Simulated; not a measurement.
# Two states of CrCdF₆

```
Cd Cr F
1.0
     2.60281    1.50273    4.75156
    -2.60281    1.50273    4.75156
     0.00000   -3.00546    4.75156
Cd Cr F
1 1 6
Cartesian
  0.0000 0.0000 7.1273
  0.0000 0.0000 0.0000
  -1.0672 -1.5027 8.4340
  1.8350 -0.1728 8.4340
  -0.7678 1.6755 8.4340
  1.0672 1.5027 5.8207
  -1.8350 0.1728 5.8207
  0.7678 -1.6755 5.8207
```

Single point with r2SCAN. Cutoff 500 eV, PAW datasets, 4×4×4 Γ-centred k mesh, fermi-dirac filling (width 0.1 eV).

State A: no moments (no spin polarisation). State B: Cr2 down (collinear spin).

**Question.** Compare the two self-consistent states.

**Answer.** State B is lower by 206.2 meV an atom at zero smearing; in free energy at this smearing B lies -184.6 meV an atom from A.

| state | free energy (meV/atom) | largest moment in a small sphere (μB) | net moment (μB/cell) | gap on mesh (eV) | pressure (GPa) | largest force (eV/Å) |
| --- | --- | --- | --- | --- | --- | --- |
| A | 184.6 | 0.00 | 0.00 | metal | -7.2 | 0.91 |
| B | 0.0 | 1.68 | 2.00 | 0.66 | -6.6 | 0.82 |

Origin: a database entry at a rescaled volume. Caveats: the Fermi level lies in a narrow band between gaps, which spin or distortion may split; the k mesh is coarse if the cell is a metal.

Of two timed runs behind this (inputs of 8 atoms), the shorter took 46 s of wall time and the longer 63 s, on one thread (processor not recorded). The program was a development build.
